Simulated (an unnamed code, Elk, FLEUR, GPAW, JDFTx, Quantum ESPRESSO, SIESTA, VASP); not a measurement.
# GaAs: programs and potentials compared

```
CELL_PARAMETERS angstrom
0.00000 2.82685 2.82685
2.82685 0.00000 2.82685
2.82685 2.82685 0.00000
ATOMIC_POSITIONS crystal
As 0.75000 0.75000 0.75000
Ga 0.00000 0.00000 0.00000
```

Alike in all runs: task band structure; functional LDA; k mesh 8 × 8 × 8; occupations fermi-dirac, width 0.05 eV; no spin polarisation; no spin-orbit coupling. LDA stands for any of its common fits. Pressure is positive in compression and, in plane waves, holds the error of the finite cutoff. Gaps are the smaller of the mesh's and the band path's.

```csv
program and potentials,plane-wave cutoff (eV),notes,band gap (eV),pressure (GPa)
"FLEUR, all-electron, FLAPW",-,-,0.28,-
"JDFTx, PseudoDojo-SR-LDA-0.4.1-standard with smoothed tails",1088,14 valence electrons an atom on average,0.28,-
"SIESTA, files PseudoDojo sr-lda-0.4.1-standard, DZP (energy shift 0.003 Ry; two zetas on semicore shells)",-,atomic basis; 14 valence electrons an atom on average,0.42,-1.43
"Elk, all-electron APW+lo",-,-,0.28,-
"GPAW, the program's PAW data sets (release 1.2.1) made for this functional",600,4 valence electrons an atom on average,0.36,-0.87
"unnamed code, all-electron LAPW, scalar-relativistic",-,-,0.28,-1.87
"Quantum ESPRESSO, PseudoDojo 0.4.1 SR LDA standard",1088,14 valence electrons an atom on average,0.28,-2.11
"VASP, LDA PAW files As, Ga_d, 520 eV",520,9 valence electrons an atom on average,?,?
"JDFTx, PseudoDojo-SR-LDA-0.4.1-standard",1088,14 valence electrons an atom on average,0.28,-
"GPAW, PAW data sets generated for this functional",600,4 valence electrons an atom on average,0.36,-0.87
```

Problem. Estimate from the other rows what the run with VASP, LDA PAW files As, Ga_d, 520 eV gave.

Solution. Band gap 0.33 eV; pressure -1.62 GPa. The other rows, which needn't bracket it: band gap 0.28 to 0.42; pressure -2.11 to -0.87.

Time and hardware: LDA band structure in GPAW (2 runs), 23 to 39 s each on one thread. The times give a sense of scale. The hosts were shared with other jobs. The unnamed code was a development build. Quantum ESPRESSO was version 7.5.
